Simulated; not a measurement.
Input for the program (plane-wave DFT, PAW):

```yaml
crystal:
  lattice:
    - [0.0, 3.6598419, 3.6598419]
    - [3.6598419, 0.0, 3.6598419]
    - [3.6598419, 3.6598419, 0.0]
  atoms:
    - { symbol: Cs, position: [0.0, 0.0, 0.0] }
    - { symbol: Cl, position: [0.5, 0.5, 0.5] }
basis:
  ecutwfc: 420
kpoints:
  mp_grid: { grid: [6, 6, 6] }
hamiltonian:
  xc: pbe
scf:
  occupations: { method: gaussian, width: 0.02 }
output:
  forces: true
  stress: true
  eigenvalues: true
  populations: true
```

Run as
```bash
dft run input.yaml --threads 1 --pin off --max-ram 1331MiB --backend cpu --events-out ev --progress --plain --runs-dir out
```

All numbers below come from DFT PBE, scalar-relativistic, plane waves, PAW.

Abridged output (iterations and final results):

```
SCF iter   1: F=—  HF=-6754.197875 eV  |F-HF|=—  |Δ(HF+E_count)|=         —  Δρ=3.04e-4  dr2=2.10e-4  ethr=1.77e-3  ⟨swp⟩=8.2  Hψ=1379  notcnv=0
SCF iter   2: F=—  HF=-6754.198043 eV  |F-HF|=—  |Δ(HF+E_count)|=   1.68e-4  Δρ=1.75e-4  dr2=2.35e-5  ethr=1.31e-6  ⟨swp⟩=2.6  Hψ=489  notcnv=0
SCF iter   3: F=—  HF=-6754.198057 eV  |F-HF|=—  |Δ(HF+E_count)|=   1.41e-5  Δρ=6.93e-5  dr2=4.28e-6  ethr=1.47e-7  ⟨swp⟩=2.0  Hψ=268  notcnv=0
SCF iter   4: F=-6754.198068 eV  HF=-6754.198068 eV  |F-HF|=3.60e-7  |Δ(HF+E_count)|=   1.07e-5  Δρ=1.20e-5  dr2=9.50e-8  ethr=2.68e-8  ⟨swp⟩=2.6  Hψ=302  notcnv=0
SCF iter   5: F=-6754.198068 eV  HF=-6754.198068 eV  |F-HF|=6.79e-9  |Δ(HF+E_count)|=   3.75e-7  Δρ=1.58e-6  dr2=2.28e-9  ethr=5.94e-10  ⟨swp⟩=2.0  Hψ=301  notcnv=0
SCF iter   6: F=-6754.198068 eV  HF=-6754.198068 eV  |F-HF|=1.00e-11  |Δ(HF+E_count)|=   7.55e-9  Δρ=1.01e-7  dr2=1.26e-11  ethr=1.42e-11  ⟨swp⟩=1.9  Hψ=582  notcnv=0
SCF 1 converged in 6 iterations: F = -6754.198068 eV  dr2 = 1.26e-11
SCF converged after 6 iterations
Free energy (F): -6754.198068 eV
Harris-Foulkes:  -6754.198068 eV  (|F-HF|=1.00e-11)
Internal energy: -6754.198068 eV  (E = F + TS)
E sigma→0 (E₀):  -6754.198068 eV
Fermi energy:    2.633714 eV
--- Per-component energies (eV) ---
  E_band       = -93.742579
  E_kinetic    = 303.015602
  E_local      = -584.236462  (includes V_loc(G=0)·N_el)
  E_nonlocal   = 58.431645
  E_hartree    = 197.816121
  E_xc         = -281.932330
  E_vxc        = -249.020805  (∫ρ·V_xc dr)
  E_paw        = -5725.962859  (= ΣΔE_a)
  E_vpaw       = -17.564924  (= ΣTr[D̂ρ^β])
  E_aug_tail   = 0.000088  (compensation charges beyond the density's cutoff)
  E_ewald      = -721.329873
  E_smearing   =  0.000000  (= −TS)
--- Forces (eV/Å), atoms counted from 1 ---
  atom   1  Cs     0.00000000     0.00000000     0.00000000
  atom   2  Cl     0.00000000     0.00000000     0.00000000
--- Stress (GPa, compression-positive) ---
       -0.955587       0.000000       0.000000
        0.000000      -0.955587       0.000000
        0.000000       0.000000      -0.955587
  P = ⅓ Tr σ = -0.9556 GPa (-9.556 kbar)
--- Band table (eV; the first three rows and the last of 16) ---
  k-point 0: bands = ["-18.8887", "-11.4364", "-5.6224", "-5.6224", "-5.6224", "0.3569", "0.3569", "0.3569", "4.9104", "7.2624", "7.2624", "7.2624"]
  k-point 1: bands = ["-18.8846", "-11.4430", "-5.6454", "-5.6256", "-5.6256", "0.2159", "0.2949", "0.2949", "5.4019", "7.1403", "7.5178", "7.5178"]
  k-point 2: bands = ["-18.8762", "-11.4562", "-5.6911", "-5.6318", "-5.6318", "-0.0240", "0.1766", "0.1766", "6.4922", "7.1916", "8.1704", "8.1704"]
  k-point 15: bands = ["-18.8675", "-11.4392", "-5.8376", "-5.7614", "-5.6684", "0.1426", "0.2882", "0.3152", "6.4468", "7.7320", "7.7607", "9.0748"]
--- Löwdin populations: 2 sites ---
  site symbol q [e]
     0     Cs      8.1886
     1     Cl      7.7468
  spilling = 0.004041 (of n_electrons = 16.000000)
```

Self-consistency was reached.

Timing: the PBE single point behind this (2 atoms in its input) took 0.87 s on one thread (processor not recorded). The program was a development build.
